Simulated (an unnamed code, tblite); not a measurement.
# KHF₂ with GFN2-xTB from a Python script

These are simulated results from tblite 0.8.0, not measurements. The cell began as a measured structure and was relaxed with r2SCAN in plane waves (unnamed code). All runs are without spin polarisation.

It is tetragonal, I4/mcm (No. 140); conventional cell a = 5.612 Å, c = 6.729 Å, 13.25 Å³ an atom. Around K lie 8 F at 2.74 Å; around H lie 2 F at 1.14 Å; around F lie 1 H at 1.14 Å and 4 K at 2.74 Å.

tblite solves periodic systems at the zone centre alone, so the script builds a cluster of 2×2×2 conventional cells (128 atoms), which folds in a coarse mesh of k points.

run.py reads:

```python
import json
from ase import Atoms
from ase.build import make_supercell
from ase.units import Bohr, GPa, Hartree
from tblite.interface import Calculator

atoms = Atoms(['K', 'K', 'H', 'H', 'F', 'F', 'F', 'F'],
              cell=[[-2.80597619, 2.80597619, 3.36455987], [2.80597619, -2.80597619, 3.36455987], [2.80597619, 2.80597619, -3.36455987]],
              scaled_positions=[[0.25, 0.25, 0.0], [0.75, 0.75, 0.0], [0.5, 0.0, 0.5], [0.0, 0.5, 0.5], [0.643410784, 0.143410784, 0.786821568], [0.143410784, 0.356589216, 0.5], [0.356589216, 0.856589216, 0.213178432], [0.856589216, 0.643410784, 0.5]],
              pbc=True)
cluster = make_supercell(atoms, [[0, 2, 2], [2, 0, 2], [2, 2, 0]])
calc = Calculator('GFN2-xTB', cluster.numbers, cluster.positions / Bohr, lattice=cluster.cell[:] / Bohr, periodic=cluster.pbc)
calc.set('temperature', 0.02 / Hartree)
calc.set('max-iter', 150)
res = calc.singlepoint()
levels = res.get('orbital-energies') * Hartree
nv = round(res.get('orbital-occupations').sum() / 2)
cells = len(cluster) // len(atoms)
out = {'energy_per_cell': res.get('energy') * Hartree / cells, 'homo': levels[nv - 1], 'lumo': levels[nv],
       'stress': (-res.get('virial') * Hartree / cluster.get_volume() / GPa).tolist(), 'charges': res.get('charges')[:len(atoms)].tolist(), 'electrons': 2 * nv / cells}
json.dump(out, open('results.json', 'w'))
for key, value in out.items():
    print(key, value)
```

Command: `python run.py`.

Output:

```
------------------------------------------------------------
  cycle        total energy    energy error   density error
------------------------------------------------------------
      1     -319.5130209003  -3.1999460E+02   3.4807627E-01
      2     -322.9076490066  -3.3946281E+00   1.7114893E-01
      3     -324.9577723060  -2.0501233E+00   4.4935888E-01
      4     -304.2187724190   2.0739000E+01   2.6975745E+00
      5     -322.6263955340  -1.8407623E+01   7.4376516E-01
      6     -323.0129778667  -3.8658233E-01   6.9449495E-01
      7     -324.9588104936  -1.9458326E+00   1.2315116E-01
      8     -325.0344600252  -7.5649532E-02   1.3750646E-01
      9     -325.0356759687  -1.2159435E-03   1.2281089E-01
     10     -325.0361577616  -4.8179291E-04   7.3390570E-02
     11     -325.0365609302  -4.0316861E-04   3.3870076E-02
     12     -325.0398211910  -3.2602608E-03   2.8271495E-03
     13     -325.0401110721  -2.8988108E-04   7.3149853E-03
     14     -325.0402351440  -1.2407190E-04   8.6771393E-03
     15     -325.0402585290  -2.3384997E-05   7.6551796E-03
     16     -325.0402759577  -1.7428766E-05   1.5490372E-03
     17     -325.0402738681   2.0896599E-06   2.6326498E-03
     18     -325.0402758327  -1.9645886E-06   8.2188082E-04
     19     -325.0402769587  -1.1259979E-06   2.6225962E-04
     20     -325.0402772002  -2.4156793E-07   4.8306475E-05
     21     -325.0402772256  -2.5334884E-08   6.0607083E-06
------------------------------------------------------------

energy_per_cell -552.7997785657767
homo -13.889019798218026
lumo -13.095270980512202
stress [[13.887034125649194, 1.4771180276337207e-05, 1.8234028458596826e-06], [1.4771180276314902e-05, 13.887034125648233, 1.8234225618249002e-06], [1.8234028459116612e-06, 1.823422561817578e-06, 20.15038471082021]]
charges [0.5545674647554752, 0.5545557484117409, 0.38338884805453066, 0.3833888450088786, -0.4689680181863001, -0.4689701469382819, -0.4689675784289884, -0.4689678064819376]
electrons 32.0
```

The cycle table is in hartree for the whole cluster, and the lines after it are in eV (the energy for one cell). The printed stress is in GPa and positive in compression, and the pressure is its mean diagonal.

GFN2-xTB gives a gap of 0.79 eV. On the same cell, plane-wave PBE (unnamed code, 6×6×6 k points and the special points) gives a gap of 7.26 eV and r2SCAN a gap of 8.00 eV; on shared hosts these took about 4.8 and 10 core-seconds on the 8-atom cell. Semilocal gaps usually lie below measured ones. xTB was fitted to molecules, so gaps, charges and pressures of solids can be far off, and the gap also depends on the size of the cluster.

The same script was run on cells scaled at fixed shape and fractional coordinates:

```json
{"volume (Å³/atom)": "11.66", "energy (meV/atom)": "197.5", "pressure (GPa, positive in compression)": "24.60", "gap (eV)": "0.51"}
{"volume (Å³/atom)": "12.45", "energy (meV/atom)": "88.2", "pressure (GPa, positive in compression)": "19.71", "gap (eV)": "0.67"}
{"volume (Å³/atom)": "13.25", "energy (meV/atom)": "0.0", "pressure (GPa, positive in compression)": "15.97", "gap (eV)": "0.79"}
{"volume (Å³/atom)": "14.04", "energy (meV/atom)": "-71.6", "pressure (GPa, positive in compression)": "13.03", "gap (eV)": "0.89"}
{"volume (Å³/atom)": "14.83", "energy (meV/atom)": "-130.2", "pressure (GPa, positive in compression)": "10.66", "gap (eV)": "0.96"}
```

The minimum lies beyond the largest of these volumes.

xTB was fitted mostly to molecules, and a small cluster samples few k points, so gaps, pressures and kinks along a curve can be far from a solid's.
